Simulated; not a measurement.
# InCu2 under strain

Method: DFT PBEsol, scalar-relativistic, plane waves, PAW. (420 eV cutoff, 12×12×8 k-mesh, Gaussian smearing of 0.10 eV, no spin polarisation)

Starting point, cell and atoms relaxed:

```yaml
crystal:
  lattice:
    - [4.39341, 0.00000, 0.00000]
    - [-2.19670, 3.80480, 0.00000]
    - [0.00000, 0.00000, 5.25669]
  atoms:
    - { symbol: In, position: [0.33333, 0.66667, 0.75000] }
    - { symbol: In, position: [0.66667, 0.33333, 0.25000] }
    - { symbol: Cu, position: [0.33333, 0.66667, 0.25000] }
    - { symbol: Cu, position: [0.66667, 0.33333, 0.75000] }
    - { symbol: Cu, position: [0.00000, 0.00000, 0.00000] }
    - { symbol: Cu, position: [0.00000, 0.00000, 0.50000] }
```

Deformation: biaxial strain in the a-b plane, with the length and tilt of c and the atoms relaxed, all within the symmetry that the strain leaves. Energies are extrapolated to zero smearing. Stress is positive in compression, on the Cartesian axes of the cell above.

```csv
strain (%),ΔE (meV/atom),a (Å),b (Å),c (Å),σxx (GPa),σyy (GPa),σzz (GPa)
-4.5,58.1,4.196,4.196,5.391,16.09,16.09,0.00
-3.0,24.0,4.262,4.262,5.352,9.39,9.39,0.00
-1.5,6.1,4.327,4.327,5.301,4.31,4.31,0.00
+0.0,0.0,4.393,4.393,5.257,-0.04,-0.04,-0.02
+1.5,6.0,4.459,4.459,5.235,-4.22,-4.22,0.00
+3.0,22.8,4.525,4.525,5.218,-7.74,-7.74,-0.01
+4.5,48.9,4.591,4.591,5.203,-10.61,-10.61,-0.01
```

Wall times with 6 atoms in the input, where recorded: PBEsol single point, 26 s on one thread of Arm Neoverse V2; PBEsol cell relaxation (6 runs), 1.9 to 3.4 min each on one thread of Arm Neoverse V1. The times give a sense of scale, and aren't a controlled comparison. The hosts were shared with other jobs. The program was a development build.
